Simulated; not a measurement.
# Ta₂O₅, space group Pmmm: a band structure

Program: the DFT code, driven from Python.

Notebook, run cell by cell (the value of a cell's last expression is shown):

In [1]:
```python
from collections import Counter
from dataclasses import dataclass
import warnings

import dft
import matplotlib.pyplot as plt
import numpy as np
from pymatgen.core import Structure
```

In [2]:
```python
@dataclass(frozen=True)
class RunConfig:
    xc: str = "PBE"
    mesh: tuple[int, ...] = (6, 6, 4)
    filling: str = "fixed"
    extra_bands: int = 8
```

In [3]:
```python
opts = RunConfig()
```

In [4]:
```python
warnings.simplefilter("ignore", dft.DeckWarning)
```

In [5]:
```python
system = (
    dft.Lattice.of([3.677, 0.0, 0.0], [0.0, 3.897, 0.0], [0.0, 0.0, 6.217])
    .atom("Ta", [0.5, 0.0, 0.5])
    .atom("Ta", [0.0, 0.0, 0.0])
    .atom("O", [0.0, 0.0, 0.319])
    .atom("O", [0.0, 0.0, 0.681])
    .atom("O", [0.5, 0.5, 0.5])
    .atom("O", [0.5, 0.0, 0.0])
    .atom("O", [0.0, 0.5, 0.0])
)

len(system.resolved().sites)
```
Out [5]:
```text
7
```

In [6]:
```python
path = [
    ("G", (0.0, 0.0, 0.0)),
    ("X", (0.5, 0.0, 0.0)),
    ("S", (0.5, 0.5, 0.0)),
    ("Y", (0.0, 0.5, 0.0)),
    ("G", (0.0, 0.0, 0.0)),
]
model = (
    system.calculation()
    .functional(opts.xc)
    .kpoints(*opts.mesh)
    .occupations(opts.filling)
    .band_structure([point for _, point in path], intervals=8)
    .scf(extra_bands=opts.extra_bands)
    .density_of_states(energy_step=0.1, projected=True)
)
res = model.run(threads=1)
data = res.report
```

In [7]:
```python
data["n_electrons"]
```
Out [7]:
```text
56.0
```

In [8]:
```python
[(site.symbol, site.position_frac.round(4).tolist()) for site in res.lattice.sites]
```
Out [8]:
```text
[(<Element.TA: 'Ta'>, [0.5, 0.0, 0.5]), (<Element.TA: 'Ta'>, [0.0, 0.0, 0.0]),
 (<Element.O: 'O'>, [0.0, 0.0, 0.319]), (<Element.O: 'O'>, [0.0, 0.0, 0.681]),
 (<Element.O: 'O'>, [0.5, 0.5, 0.5]), (<Element.O: 'O'>, [0.5, 0.0, 0.0]),
 (<Element.O: 'O'>, [0.0, 0.5, 0.0])]
```

In [9]:
```python
data["kpoints_frac"][:4]
```
Out [9]:
```text
[[0.0, 0.0, 0.0], [0.0, 0.0, 0.25], [0.0, 0.0, -0.5], [0.0, 0.16666666666666666, 0.0]]
```

In [10]:
```python
for key in ("converged", "n_iterations", "n_electrons", "n_kpoints", "n_pw", "n_symmetry_ops", "free_energy_ev", "fermi_energy_ev"):
    print(f"{key:18s} {data[key]}")
```
```text
converged          True
n_iterations       9
n_electrons        56.0
n_kpoints          48
n_pw               1749
n_symmetry_ops     8
free_energy_ev     -22706.73321554884
fermi_energy_ev    9.25818617156229
```

In [11]:
```python
dos = res.density_of_states()
energy = np.asarray(dos.energies_ev) - dos.fermi_ev
projected = res.projected_density_of_states()
step = energy[1] - energy[0]
for index, site in enumerate(projected.sites):
    for shell in site.shells:
        curve = sum(np.sum(part.g_bin_mean_per_ev, axis=0) for part in shell.curves)
        print(f"site {index} {site.species:2s} {shell.label:3s} filled {curve[energy <= 0].sum() * step:7.3f}  at E_F {np.interp(0, energy, curve):7.3f} /eV")
```
```text
site 0 Ta 5S  filled   1.976  at E_F   0.000 /eV
site 0 Ta 6S  filled   0.455  at E_F   0.000 /eV
site 0 Ta 5P  filled   5.987  at E_F   0.000 /eV
site 0 Ta 5D  filled   2.694  at E_F   0.000 /eV
site 1 Ta 5S  filled   1.965  at E_F   0.000 /eV
site 1 Ta 6S  filled   0.470  at E_F   0.000 /eV
site 1 Ta 5P  filled   5.981  at E_F   0.000 /eV
site 1 Ta 5D  filled   2.903  at E_F   0.000 /eV
site 2 O  2S  filled   1.733  at E_F   0.000 /eV
site 2 O  2P  filled   4.943  at E_F   0.000 /eV
site 3 O  2S  filled   1.733  at E_F   0.000 /eV
site 3 O  2P  filled   4.943  at E_F   0.000 /eV
site 4 O  2S  filled   1.744  at E_F   0.000 /eV
site 4 O  2P  filled   4.869  at E_F   0.000 /eV
site 5 O  2S  filled   1.703  at E_F   0.000 /eV
site 5 O  2P  filled   4.931  at E_F   0.025 /eV
site 6 O  2S  filled   1.741  at E_F   0.000 /eV
site 6 O  2P  filled   4.968  at E_F   0.043 /eV
```

In [12]:
```python
final = Structure(res.lattice.cell_ang, [s.symbol for s in res.lattice.sites], [s.position_frac for s in res.lattice.sites])
for index, site in enumerate(final):
    near = final.get_neighbors(site, 4.5)
    edge = 1.15 * min(n.nn_distance for n in near)
    shell = Counter((round(n.nn_distance, 2), n.specie.symbol) for n in near if n.nn_distance < edge)
    print(f"{index:2d} {site.specie.symbol:2s}", ", ".join(f"{count} {symbol} at {d:.2f}" for (d, symbol), count in sorted(shell.items())))
```
```text
 0 Ta 2 O at 1.95, 4 O at 2.16
 1 Ta 2 O at 1.84, 2 O at 1.95, 2 O at 1.98
 2 O  1 Ta at 1.98, 2 Ta at 2.16, 1 O at 2.25
 3 O  1 Ta at 1.98, 2 Ta at 2.16, 1 O at 2.25
 4 O  2 Ta at 1.95
 5 O  2 Ta at 1.84
 6 O  2 Ta at 1.95
```

In [13]:
```python
bands = res.band_structure()
fermi = bands.fermi_energy_ev
print(f"zero of the bands: {fermi:.3f} eV, the Fermi level found on the SCF mesh")
reciprocal = 2 * np.pi * np.linalg.inv(res.lattice.cell_ang).T
steps = np.linalg.norm(np.diff(bands.kpoints_frac @ reciprocal, axis=0), axis=1)
distance = np.concatenate([[0], np.cumsum(steps)])
fig, ax = plt.subplots(figsize=(5, 4))
for channel, colour in zip(bands.channels, ("C0", "C3")):
    ax.plot(distance, channel.eigenvalues_ev - fermi, colour, lw=1)
ax.set_xticks(distance[::8], [label for label, _ in path])
ax.set(ylim=(-8, 8), ylabel="E - E_F (eV)", xlim=(0, distance[-1]))
ax.grid(axis="x")
fig.savefig("bands.png", dpi=100)
first = bands.channels[0].eigenvalues_ev - fermi
near = np.argsort(np.abs(first.mean(axis=0)))[:4]
for band in sorted(near):
    print(f"band {band + 1}: {first[:, band].min():.3f} to {first[:, band].max():.3f} eV")
```
```text
zero of the bands: 9.258 eV, the Fermi level found on the SCF mesh
band 26: -2.213 to -0.910 eV
band 27: -1.430 to -0.829 eV
band 28: -1.152 to -0.001 eV
band 29: 0.210 to 0.801 eV
```

Total energies depend on the potentials; only differences at equal settings carry meaning. A total without «per atom» is that of the whole cell that was run. No spin polarisation was allowed. With fixed filling the reported Fermi level is the top filled level among the k-points of the SCF. The zero of the levels is a convention of the potentials, so an absolute Fermi energy is no work function. Projections exist only for the shells that the potentials hold, some of them semicore, and samples at single energies can miss narrow peaks. The crystal has a gap of about 0.21 eV on the mesh; bins of finite width blur the band edges. The structure is a deposited one; some such entries were measured under pressure or heat, so a shift against it needn't be the functional's error alone. Levels are Kohn-Sham eigenvalues on this mesh, without spin-orbit coupling. The computed bands are complete only to about 5.5 eV above the Fermi level; beyond that the density of states is undercounted. Timing: 11 s on 1 thread of Arm Neoverse V2, with other jobs on the host, peak memory 0.48 GiB.
